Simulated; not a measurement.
# TiPd: convergence with k mesh

TiPd:

```
Pd Ti
1.0
     3.18000    0.00000    0.00000
     0.00000    3.18000    0.00000
     0.00000    0.00000    3.18000
Pd Ti
1 1
Direct
  0.00000 0.00000 0.00000
  0.50000 0.50000 0.50000
```

* Program: an electronic-structure code
* Task: convergence study
* Functional: r2SCAN
* Potentials or basis: built-in PAW earlier set
* Cutoff: 910 eV
* Density cutoff: 3640 eV
* k mesh: 3 × 3 × 3
* Occupations: fermi-dirac, width 0.05 eV
* Spin: no spin polarisation

These are the settings of the first run; the series varies k mesh, with any setting tied to it.

Hardware: 2 threads of Intel(R) Xeon(R) Processor @ 2.50GHz (Skylake/Cascade Lake) (shared host).

```tsv
k mesh	energy less the tightest run, at zero smearing (meV/atom)	pressure (GPa)	SCF cycles	CPU time (s)	peak memory (GiB)
3 × 3 × 3	18.49	-5.22	13	5.3	0.44
4 × 4 × 4	-46.16	-3.93	10	6.2	0.46
5 × 5 × 5	30.42	-2.49	10	6.2	0.46
6 × 6 × 6	3.41	-4.01	11	8.9	0.48
8 × 8 × 8	1.87	-3.52	11	14	0.52
9 × 9 × 9	0.80	-3.72	11	14	0.52
11 × 11 × 11	3.01	-3.64	11	20	0.54
14 × 14 × 14	0.00	-3.64	11	38	0.61
```

Against the tightest run, the pressure stays within 0.1 GPa from 9 × 9 × 9 on. Not settled before the last step: the energy (to 1 meV/atom). Meshes of other sizes hit other points, so gaps and Fermi surfaces needn't settle smoothly. The tightest run that finished is the yardstick and may itself not be fully converged.

Caveat, for the tightest run too: the PAW data sets come from PBE, with cores solved anew for the run's functional, which leaves a small shift of forces and pressure.
